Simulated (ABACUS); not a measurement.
The system is LiPb.

```
CELL_PARAMETERS angstrom
3.52200 0.00000 0.00000
0.00000 3.52200 0.00000
0.00000 0.00000 3.52200
ATOMIC_POSITIONS crystal
Pb 0.00000 0.00000 0.00000
Li 0.50000 0.50000 0.50000
```

* Program: ABACUS 3.10.1
* Task: single point
* Functional: PBE
* Potentials or basis: PseudoDojo NC SR 0.4.1 PBE standard
* Cutoff: 1007 eV
* Density cutoff: 4027 eV
* Basis: plane waves
* k mesh: 8 × 8 × 8
* Occupations: fermi-dirac, width 0.05 eV
* Spin: no spin polarisation

On this cell: pressure 1.6 GPa; largest force zero by symmetry; band gap on the k mesh none (metal or under the smearing width).

The same run follows on a disturbed copy (atoms moved at random, drawn with an rms of 0.05 Å):

```
Pb Li
1.0
     3.52200    0.00000    0.00000
     0.00000    3.52200    0.00000
     0.00000    0.00000    3.52200
Pb Li
1 1
Direct
  0.00971 0.01356 0.99356
  0.51584 0.51911 0.50986
```

Problem. What changes?

Solution. The energy (extrapolated to zero smearing) moves by +1.7 meV/atom; pressure 1.6 GPa; largest force 0.102 eV/Å; band gap on the k mesh none (metal or under the smearing width).

Forces in eV/Å, atoms in the order of the input:
```
Pb   0.035  0.031  0.091
Li  -0.035 -0.031 -0.091
```

Timing: of two timed runs behind this (PBE single point; inputs of 2 atoms), the shorter took 4.2 s of wall time and the longer 34 s, on 4 MPI ranks of Intel Xeon Platinum 8488C (Sapphire Rapids). Launch command: `OMP_NUM_THREADS=1 mpirun -np 4 abacus > log`. The hosts were shared, so the times are rough.
